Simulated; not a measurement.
# Sn2Ir: the effect of functional

The system is Sn2Ir.

```
Ir Sn
1.0
     0.00000    3.21070    3.21070
     3.21070    0.00000    3.21070
     3.21070    3.21070    0.00000
Ir Sn
1 2
Cartesian
  0.0000 0.0000 0.0000
  4.8161 4.8161 4.8161
  1.6054 1.6054 1.6054
```

The cell isn't the ideal one: volume scaled by 1.04.

Alike in all runs:

| Item | Value |
| --- | --- |
| Program | unnamed code |
| Task | single point |
| Potentials or basis | all-electron LAPW, scalar-relativistic |
| Basis error allowed | 0.002 eV/atom |
| k mesh | 7 × 7 × 7 |
| Occupations | fermi-dirac, width 0.05 eV |
| Spin | no spin polarisation |

Task: One run gave: pressure -4.3 GPa. Which functional did it use?
A. PBEsol
B. r2SCAN
C. LDA

Result: A.

```tsv
functional	cutoff	pressure (GPa)
LDA	245 eV (chosen from the basis error)	-6.5
PBEsol	244 eV (chosen from the basis error)	-4.3
r2SCAN	244 eV (chosen from the basis error)	-3.5
```

Wall times with 3 atoms in the input: LDA single point, 7.6 s; PBEsol single point, 7.9 s; r2SCAN single point, 10 s. They ran on 2 threads of Arm Neoverse V2. Each time covers all that its run computed. The hosts were shared with other jobs. The program was a development build.
